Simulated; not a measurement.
This script for an optical spectrum of GaN, space group F-43m with the Python package of the program (0.2.0) holds a mistake.

The script, `optics_gan.py`:
```python
'''Independent-particle optical spectrum of GaN.'''

import dft
from ase import Atoms
import matplotlib.pyplot as plt
import numpy as np


def main() -> None:
    atoms = Atoms(
        ['Ga', 'N'],
        scaled_positions=[
            [0.0, 0.0, 0.0],
            [0.75, 0.75, 0.75],
        ],
        cell=[
            [0.0, 2.25350061, 2.25350061],
            [2.25350061, 0.0, 2.25350061],
            [2.25350061, 2.25350061, 0.0],
        ],
        pbc=True,
    )
    structure = dft.Crystal.from_ase(atoms)

    model = (
        structure.calculation()
        .functional('pbe')
        .pseudopotentials('paw')
        .basis(41 * dft.Ry)
        .kpoints(4, 4)
        .occupations('Fixed')
        .optics(energy_step=0.1, nscf_kmesh=(10, 10, 10))
    )
    outcome = model.run(threads=1, backend='cpu')
    spectra = outcome.optics()
    energy, filling = np.asarray(spectra.photon_energy_ev), spectra.band_filling
    gapped = filling.kind == 'insulating'
    eps1 = np.asarray(filling.eps1 if gapped else filling.eps1_interband)[:3].mean(axis=0)
    eps2 = np.asarray(filling.eps2 if gapped else filling.eps2_interband)[:3].mean(axis=0)
    print('filling:', filling.kind, '- valid up to', round(spectra.valid_up_to_ev, 2), 'eV,', spectra.n_bands, 'bands')
    top = min(10, spectra.valid_up_to_ev)
    # mean of xx, yy and zz; between bands only where the bands are partly filled
    shown = energy <= top
    plt.figure(figsize=(4.8, 3.2))
    plt.plot(energy[shown], eps1[shown], label='eps1')
    plt.plot(energy[shown], eps2[shown], label='eps2')
    plt.xlabel('photon energy (eV)')
    plt.legend()
    plt.tight_layout()
    plt.savefig('optics.png', dpi=100)
    peak = int(np.argmax(np.where(shown & (energy > 0.3), eps2, 0)))
    print(f'strongest absorption at {energy[peak]:.2f} eV, eps2 = {eps2[peak]:.2f}')
    if gapped:
        print('eps_inf, bands beyond those summed included:', np.round(filling.eps_inf[:3], 3))
    print('f-sum electrons:', np.round(filling.get('f_sum_n_eff'), 3))


if __name__ == '__main__':
    main()
```

Running `python optics_gan.py` prints:
```text
Traceback (most recent call last):
  File "optics_gan.py", line 59, in <module>
    main()
    ~~~~^^
  File "optics_gan.py", line 30, in main
    .kpoints(4, 4)
     ~~~~~~~^^^^^^
  ...
dft.errors.InputError: .kpoints: what is read by position is the divisions, one whole number for all three axes or three, or the one word "gamma", got (4, 4). The rest is named: spacing=, density=, length=, shift= (mesh steps: half a step is 0.5), center=, and points= for k-points listed one by one  [kpoints.mp_grid.grid]
```
(Library frames cut from the traceback.)

Find the fault and give the corrected script.

The fault: the mesh has two divisions, not one or three. The change:

```diff
--- before
+++ after
@@ -29,3 +29,3 @@
         .basis(41 * dft.Ry)
-        .kpoints(4, 4)
+        .kpoints(8)
         .occupations('Fixed')
```

With that change:

Output of `python optics_gan.py`:
```text
filling: insulating - valid up to 10.01 eV, 13 bands
strongest absorption at 9.00 eV, eps2 = 9.90
eps_inf, bands beyond those summed included: [6.084 6.084 6.084]
f-sum electrons: [5.582 5.582 5.582]
```

Reading the output:
- This cell is a computed structure, which may not be the phase found in nature.
- Independent-particle spectra on Kohn-Sham bands hold no excitons, and semilocal gaps are too small.
- Timing: 14 s on 1 thread of Arm Neoverse V1, on a shared host, peak memory 0.53 GiB.
